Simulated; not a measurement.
# SCF convergence of NbP2 against the mixing step

These are results of an electronic-structure code, DFT PBEsol, scalar-relativistic, plane waves, PAW, not measurements.

```cif
data_structure
_symmetry_space_group_name_H-M 'P 1'
_symmetry_Int_Tables_number 1
_cell_length_a 4.7411
_cell_length_b 4.7411
_cell_length_c 7.5777
_cell_angle_alpha 117.096
_cell_angle_beta 117.096
_cell_angle_gamma 40.781
_cell_volume 97.24
loop_
_atom_site_label
_atom_site_type_symbol
_atom_site_fract_x
_atom_site_fract_y
_atom_site_fract_z
_atom_site_occupancy
Nb1 Nb 0.84015 0.84015 0.79883 1
Nb2 Nb 0.15985 0.15985 0.20117 1
P1 P 0.59729 0.59729 0.90152 1
P2 P 0.40271 0.40271 0.09848 1
P3 P 0.13268 0.13268 0.52639 1
P4 P 0.86732 0.86732 0.47361 1
```

```
plane-wave cutoff : 420 eV
Γ-centred k-mesh  : 12×12×6
occupation rule   : Gaussian smearing, 0.1 eV
spin treatment    : unpolarised
```

Each run starts from superposed atomic densities and uses the program's default quasi-Newton mixer with a history of 8 with its automatic preconditioner, at most 120 iterations and the default threshold on the density residual; only the mixing step differs.

| mixing step | iterations | converged | density residual (eV) at iterations 1, 3, 5 |
| --- | --- | --- | --- |
| 0.02 | 9 | yes | 9.2 0.36 0.0042 |
| 0.4 | 9 | yes | 9.2 0.22 0.0018 |
| 0.6 | 8 | yes | 9.2 0.17 0.0007 |
| 0.8 | 9 | yes | 9.2 0.12 0.0005 |
| 1 | 8 | yes | 9.2 0.12 0.00031 |

Cost: 5 runs of about 3.6 core-minutes in all, on Intel Xeon Processor @ 2.70GHz (shared hosts).